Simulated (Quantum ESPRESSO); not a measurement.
Crystal: HfS2.

```xyz
3
Lattice="3.6397 0.0000 0.0000 -1.8198 3.1520 0.0000 0.0000 0.0000 6.0556" Properties=species:S:1:pos:R:3 pbc="T T T"
Hf    0.0000    0.0000    0.0000
S     0.0000    2.1014    1.4294
S     1.8198    1.0507    4.6262
```

The cell is a database's computed one.

Base run:

| Property | Result |
| --- | --- |
| Program | Quantum ESPRESSO 7.5 |
| Functional | WC |
| Potentials or basis | PseudoDojo 0.4.1 SR PBE standard |
| Cutoff | 789 eV |
| Density cutoff | 3157 eV |
| k mesh | 8 × 8 × 4, shifted |
| Occupations | fermi-dirac, width 0.05 eV |
| Spin | no spin polarisation |

Its results: pressure -1.0 GPa; largest force 0.039 eV/Å; electronic dielectric tensor (diagonal) 10.72, 10.72, 4.67.

Q: The run is repeated on the same cell with these changes: functional from WC to PBE. What comes out?

A: Pressure 1.7 GPa; largest force 0.196 eV/Å; electronic dielectric tensor (diagonal) 10.11, 10.11, 4.53.

PBE binds less tightly than WC, so the same cell stands under more pressure.

Caveats: this functional lacks dispersion, which binds the layers, so the pressure and a relaxed spacing across them are unreliable; the potentials were made for another functional, which shifts forces and pressure (some runs).

Run times: of two timed runs behind this (inputs of 3 atoms), the shorter needed 16 min of wall time and the longer 18 min, on one thread of Intel Xeon at 2.5 GHz (Skylake/Cascade Lake). The hosts were shared, so the times are rough.
